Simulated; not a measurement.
Input and command of a plane-wave DFT calculation:

```yaml
crystal:
  lattice:
    - [2.0356644116, 1.175291396, 13.1899951707]
    - [-2.0356644116, 1.175291396, 13.1899951707]
    - [0.0, -2.350582792, 13.1899951707]
  atoms:
    - { symbol: Mg, position: [1.0, 1.0, 1.0] }
    - { symbol: In, position: [0.7638612157, 0.7638612157, 0.7638612157] }
    - { symbol: In, position: [0.2361387843, 0.2361387843, 0.2361387843] }
    - { symbol: Se, position: [0.8714824778, 0.8714824778, 0.8714824778] }
    - { symbol: Se, position: [0.7003170538, 0.7003170538, 0.7003170538] }
    - { symbol: Se, position: [0.1285175222, 0.1285175222, 0.1285175222] }
    - { symbol: Se, position: [0.2996829462, 0.2996829462, 0.2996829462] }
    - { symbol: Zn, position: [0.5, 0.5, 0.5] }
basis:
  ecutwfc: 420
kpoints:
  mp_grid: { grid: [6, 6, 6] }
hamiltonian:
  xc: pbe
  dispersion: d3bj
scf:
  occupations: { method: gaussian, width: 0.1 }
output:
  forces: true
  stress: true
  eigenvalues: true
relax:
  adjacent_minimum: "off"
  f_tol: 0.0325
  max_steps: 70
  cell: { stress_tol: 0.24 }
```

```bash
dft run input.yaml --threads 2 --pin off --max-ram 5120MiB --backend cpu --events-out ev --progress --plain --runs-dir out
```

Processor: Intel(R) Xeon(R) Platinum 8488C (Sapphire Rapids), 2 threads, on a host shared with other jobs.

Task: How long does it run, and how much memory does it take?

Result: About 60 s on 2 threads of Intel(R) Xeon(R) Platinum 8488C (Sapphire Rapids) (shared host), peak memory 0.81 GiB. It solves 68 bands at 32 k points (the mesh reduced by the symmetry that the task leaves, which can be less than the crystal's) with about 3891 plane waves (on the last cell), in 54 SCF iterations over 7 ionic steps.
